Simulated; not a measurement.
## Cu in SnF3

Theory: DFT r2SCAN, scalar-relativistic, plane waves, PAW.

Plane waves to 500 eV, a k mesh through Γ of 4×4×4 on the computed 8-atom cell and Gaussian smearing (0.02 eV); no spin polarisation for the host; each changed cell takes a mesh and smearing chosen by its own gap and starts from the host's moments or customary ones, or runs without spin. Cells and atoms are relaxed to the nearest stationary point that keeps the symmetry of their start (forces under 0.02 to 0.04 eV/Å, stress under 0.1 to 0.2 GPa); energies are at zero smearing, without zero-point or thermal terms.

Relaxed host (gap on the mesh 3.39 eV):

```xyz
8
Lattice="0.0000 4.3523 4.3523 4.3523 0.0000 4.3523 4.3523 4.3523 0.0000" Properties=species:S:1:pos:R:3 pbc="T T T"
Sn    0.0000    0.0000    0.0000
Sn    4.3523    4.3523    4.3523
F     2.3738    4.3523    4.3523
F     4.3523    2.3738    4.3523
F     6.3308    4.3523    4.3523
F     4.3523    6.3308    4.3523
F     4.3523    4.3523    2.3738
F     4.3523    4.3523    6.3308
```

Cases: (1) 2 Cu in a 1×1×1 repeat of the cell, at (0.250 0.250 0.250), (0.750 0.750 0.750) in fractions of that repeat, 3.08 Å from the nearest atom of the relaxed host.

Give the energy per Cu taken from Cu metal (negative: uptake is favourable), the mean voltage, the swelling and the final surroundings.

| case | formula | energy per Cu (eV) | mean voltage (V) | ΔV (%) | principal strains (%) | nearest host atoms of the first Cu | gap (eV) |
| --- | --- | --- | --- | --- | --- | --- | --- |
| 1 | CuSnF3 | 3.39 | -3.39 | +5.3 | +1.7 +1.7 +1.7 | 12 (F) from 3.14 Å | 0.10 |

Each ion keeps what symmetry its start has, so a lower place off a symmetric site can be missed, above all for H.

Voltages count 1 electron per Cu and hold for the ions inside the host, not for its break-up into other phases.

Relaxed structure of case 1:

```cif
data_structure
_symmetry_space_group_name_H-M 'Fm-3m'
_symmetry_Int_Tables_number 225
_cell_length_a 8.8550
_cell_length_b 8.8550
_cell_length_c 8.8550
_cell_angle_alpha 90.000
_cell_angle_beta 90.000
_cell_angle_gamma 90.000
_cell_volume 694.32
loop_
_atom_site_label
_atom_site_type_symbol
_atom_site_symmetry_multiplicity
_atom_site_Wyckoff_symbol
_atom_site_fract_x
_atom_site_fract_y
_atom_site_fract_z
_atom_site_occupancy
Sn1 Sn 4 a 0.00000 0.00000 0.00000 1
Sn2 Sn 4 b 0.50000 0.00000 0.00000 1
F1 F 24 e 0.27414 0.00000 0.00000 1
Cu1 Cu 8 c 0.25000 0.75000 0.75000 1
```

Cost: 2 runs of about 1.2 core-minutes in all, on Arm Neoverse V1 (shared hosts).